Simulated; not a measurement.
**Trial inputs on LiHF₂**

All trials start from this input:

```yaml
crystal:
  lattice:
    - [1.4669835874, 0.8469633691, 4.3666887241]
    - [-1.4669835874, 0.8469633691, 4.3666887241]
    - [0.0, -1.6939267382, 4.3666887241]
  atoms:
    - { symbol: Li, position: [0.0, 0.0, 0.0] }
    - { symbol: H, position: [0.5, 0.5, 0.5] }
    - { symbol: F, position: [0.41330188, 0.41330188, 0.41330188] }
    - { symbol: F, position: [0.58669812, 0.58669812, 0.58669812] }
basis:
  ecutwfc: 420
kpoints:
  mp_grid: { grid: [6, 6, 6] }
hamiltonian:
  xc: pbe
scf:
  occupations: { method: gaussian, width: 0.1 }
output:
  forces: true
  stress: true
  eigenvalues: true
```

Command:

```bash
dft run input.yaml --threads 1 --pin off --max-ram 1331MiB --backend cpu --events-out ev --progress --plain --runs-dir out
```

The run converges in 6 SCF iterations on 32 irreducible k-points: pressure 4.69 GPa, largest force 0.053 eV/Å, gap on the sampled k-points 8.46 eV.

The inputs are trials, many of them unsound on purpose. Their numbers show the effect of the settings and aren't properties of the material. Each trial's input is given as a difference from the reference's; energies are extrapolated to zero smearing where there is one, and pressure is positive in compression. Charged cells sit in a uniform background, and their pressures hang on that convention.

Question: Trial 1:

```diff
+total_charge: -0.5
 scf:
+  max_iter: 66
+magnetization:
+  spin_polarized: true
+  initial_magnetization: 22
```

What happens?

Answer: The run converges in 17 SCF iterations on 32 irreducible k-points: pressure 9.55 GPa (with the neutralising background of the charged cell), largest force 1.265 eV/Å, no gap, cell moment 0.00 μB. It warns that the starting moments were lost.

Question: Trial 2 (volume scaled):

```diff
 crystal:
   lattice:
-    - [1.4669835874, 0.8469633691, 4.3666887241]
-    - [-1.4669835874, 0.8469633691, 4.3666887241]
-    - [0.0, -1.6939267382, 4.3666887241]
+    - [1.5545603102, 0.8975258136, 4.6273735002]
+    - [-1.5545603102, 0.8975258136, 4.6273735002]
+    - [0.0, -1.7950516272, 4.6273735002]
 hamiltonian:
+  hubbard: { sites: [{ species: F, l: p, u_eff: 8.1 }] }
```

What happens?

Answer: The run converges in 7 SCF iterations on 32 irreducible k-points: pressure -8.21 GPa, largest force 1.500 eV/Å, gap on the sampled k-points 10.58 eV. Under a U the state reached may not be the lowest.

Question: Trial 3:

```diff
+total_charge: 0.5
 basis:
-  ecutwfc: 420
+  ecutwfc: 390
+  ecutrho_ratio: 4
 kpoints:
-  mp_grid: { grid: [6, 6, 6] }
+  mp_grid: { grid: [3, 3, 3] }
 hamiltonian:
-  xc: pbe
+  xc: lda
 scf:
+  mixing: { preconditioner: local_kerker }
+  eigensolver: { mixed_precision: false }
+  max_iter: 71
```

What happens?

Answer: The run converges in 7 SCF iterations on 6 irreducible k-points: pressure 8.00 GPa (with the neutralising background of the charged cell), largest force 0.111 eV/Å, no gap. It warns that the cutoff lies under the recommended one, 420 eV for these potentials.

Question: Trial 4:

```diff
 basis:
-  ecutwfc: 420
+  ecutwfc: 450
 scf:
+  mixing: { beta: 0.13, preconditioner: kerker }
+  initial_density: { chi_scale: 0, normalization: atom }
+  max_iter: 80
+  convergence: { dr2_threshold: "1e-6 eV" }
```

What does the program give?

Answer: The run converges in 8 SCF iterations on 32 irreducible k-points: energy 2.14 meV per atom below the reference, pressure 4.68 GPa, largest force 0.051 eV/Å, gap on the sampled k-points 8.46 eV. It warns that the SCF threshold is loose for the forces; that the SCF threshold is loose for the stress.

Question: Trial 5:

```diff
 basis:
-  ecutwfc: 420
+  ecutwfc: 500
 kpoints:
-  mp_grid: { grid: [6, 6, 6] }
+  mp_grid: { grid: [3, 3, 3] }
 hamiltonian:
-  xc: pbe
+  xc: r2scan
 scf:
+  n_extra_bands: 1
```

How does this run end?

Answer: The run converges in 6 SCF iterations on 6 irreducible k-points: pressure 0.77 GPa, largest force 0.079 eV/Å, gap on the sampled k-points 9.26 eV.

Question: Trial 6:

```diff
 basis:
-  ecutwfc: 420
+  ecutwfc: "16 Ry"
 scf:
+  mixing: { globalisation: backtrack }
+  initial_density: { chi_scale: 0, normalization: atom }
+  max_iter: 92
```

What happens?

Answer: The run converges in 7 SCF iterations on 32 irreducible k-points: energy 3.49 eV per atom above the reference, pressure -0.47 GPa (unreliable at so low a cutoff), largest force 0.979 eV/Å (unreliable too), gap on the sampled k-points 8.19 eV. It warns that the cutoff lies under the recommended one, 420 eV for these potentials.

Question: Trial 7:

```diff
 kpoints:
-  mp_grid: { grid: [6, 6, 6] }
+  mp_grid: { grid: [1, 1, 1], shift: [0.25, 0.25, 0.25] }
 hamiltonian:
-  xc: pbe
+  xc: lda
```

What happens?

Answer: The run converges in 7 SCF iterations on 1 irreducible k-point: pressure 39.50 GPa, largest force 0.889 eV/Å, gap on the sampled k-points 7.76 eV.

Question: Trial 8:

```diff
 basis:
-  ecutwfc: 420
+  ecutwfc: "9 Ha"
+  ecutrho_ratio: 2
 kpoints:
-  mp_grid: { grid: [6, 6, 6] }
+  mp_grid: { grid: [3, 3, 3], shift: [0.5, 0.5, 0] }
 hamiltonian:
-  xc: pbe
+  xc: revpbe
 scf:
-  occupations: { method: gaussian, width: 0.1 }
+  occupations: { method: smearing }
+  max_iter: 80
+  convergence: { dr2_threshold: "1e-5 eV" }
 output:
+  optics: { e_range: [0, 10], sigma: 0.2 }
```

How does this run end?

Answer: The program refuses the input:

```text
Error: YAML parse error: error: line 19 column 26: unknown occupation method `smearing` (expected fermi_dirac | gaussian | methfessel_paxton | cold | fixed | tetrahedron | tetrahedron_uncorrected | explicit)
```

Next try, with these keys changed back:

```diff
 scf:
-  occupations: { method: smearing }
+  occupations: { method: gaussian, width: 0.1 }
```

The run converges in 6 SCF iterations on 10 irreducible k-points: pressure 9.38 GPa (unreliable at so low a cutoff), largest force 0.258 eV/Å (unreliable too), gap on the sampled k-points 9.57 eV. It warns that the cutoff lies under the recommended one, 420 eV for these potentials; that the SCF threshold is loose for the forces; that the SCF threshold is loose for the stress; that the mesh lowers the symmetry. Forces of revPBE on these PAW sets can be off by 10 %.

Question: Trial 9:

```diff
 basis:
+  ecutrho_ratio: -4
 kpoints:
-  mp_grid: { grid: [6, 6, 6] }
+  mp_grid: { grid: [5, 3, 2], shift: [0.5, 0.5, 0] }
 scf:
-  occupations: { method: gaussian, width: 0.1 }
+  occupations: { method: fixed }
+  max_iter: 99
 output:
+  dos: { projected: true }
```

What does the program give?

Answer: The program refuses the input:

```text
Error: YAML parse error: error: line 13 column 18: invalid u32
```

Next try, with these keys changed back:

```diff
 basis:
-  ecutrho_ratio: -4
```

The run converges in 6 SCF iterations on 16 irreducible k-points: energy 0.13 meV per atom below the reference, pressure 4.69 GPa, largest force 0.054 eV/Å, gap on the sampled k-points 9.15 eV. It warns that the mesh lowers the symmetry.

Question: Trial 10:

```diff
 kpoints:
-  mp_grid: { grid: [6, 6, 6] }
+  mp_grid: { grid: [3, 3, 3], shift: [0.5, 0.5, 0.5] }
 hamiltonian:
+  dispersion: d3bj
 scf:
-  occupations: { method: gaussian, width: 0.1 }
+  occupations: { method: tetrahedron_uncorrected }
+relax:
+  adjacent_minimum: "off"
+  f_tol: 0.04
+  max_steps: 5
+  cell: { fix: [volume] }
```

What happens?

Answer: The relaxation ends after 6 steps and 28 SCF iterations, 0.08 meV per atom in free energy under its start, at 8.14 Å³/atom: pressure 2.67 GPa, gap on the sampled k-points 8.71 eV. It warns that the printed bands weren't solved further after the SCF; that forces under tetrahedra are unreliable.

Wall times with 4 atoms in the input, where recorded: LDA single point (2 runs), 2.2 to 2.6 s each; PBE single point (5 runs), 2.5 to 15 s each; r2SCAN single point, 4.8 s; PBE+U single point, 9.1 s; PBE+D3(BJ) fixed-volume relaxation, 11 s; revPBE single point, 18 s. They ran on one thread (processor not recorded). This isn't a like-for-like benchmark. The program was a development build.
